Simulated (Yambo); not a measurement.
## TlBr in Yambo: convergence with bands in self energy

TlBr:

```
Tl Br
1.0
     3.98000    0.00000    0.00000
     0.00000    3.98000    0.00000
     0.00000    0.00000    3.98000
Tl Br
1 1
Cartesian
  0.0000 0.0000 0.0000
  1.9900 1.9900 1.9900
```

- Program: Yambo 5.3.0
- Task: G0W0 quasiparticle levels
- Functional: LDA
- Potentials or basis: PseudoDojo 0.4.1 SR LDA standard
- Cutoff: 844 eV
- Density cutoff: 3374 eV
- k mesh: 6 × 6 × 6
- Occupations: fixed
- Spin: no spin polarisation
- k mesh of the self-consistent run: 8 × 8 × 8
- Form of the LDA: PW92
- Random integration of the Coulomb term: yes
- Direction of the field or of q to 0: x + y + z
- Broadening: 0.1 eV
- States corrected: Γ and the k points of the band edges
- Frequency dependence of W: plasmon pole
- Terminator of the band sum in the self-energy: none
- Quasiparticle equation: linearised (Newton)
- Imaginary frequency of the plasmon-pole fit: 27.2114 eV
- Bands in the response: 110
- Bands in the self-energy: 30
- Cutoff of the response matrix: 6 Ry
- Cutoff of exchange and Vxc: 62 Ry
- Bands corrected (first, last): [9, 12]

These are the settings of the first run; the series varies bands in self energy, with any setting tied to it.

```
bands in self energy  quasiparticle gap at the points computed (eV)
                  30                                          2.598
                  50                                          2.734
                 110                                          2.853
```

Not settled before the last step: the quasiparticle gap at the points computed (to 0.05 eV). The tightest run that finished is the yardstick and may itself not be fully converged.

Caveat, for the tightest run too: the potentials hold a filled d shell without the s and p states of that shell, which can shift GW gaps by tenths of an eV, either way; this version prints the column dSc/dw multiplied by 27.2; spin-orbit coupling is left out, which as a rule narrows the gap of such compounds by several tenths of an eV.

Run times: 3 timed runs behind this (inputs of 2 atoms) needed 32 to 99 s of wall time each, on one thread of Intel Xeon 6975P-C (Granite Rapids). The hosts were shared with other jobs. The ground-state runs before Yambo's aren't counted.
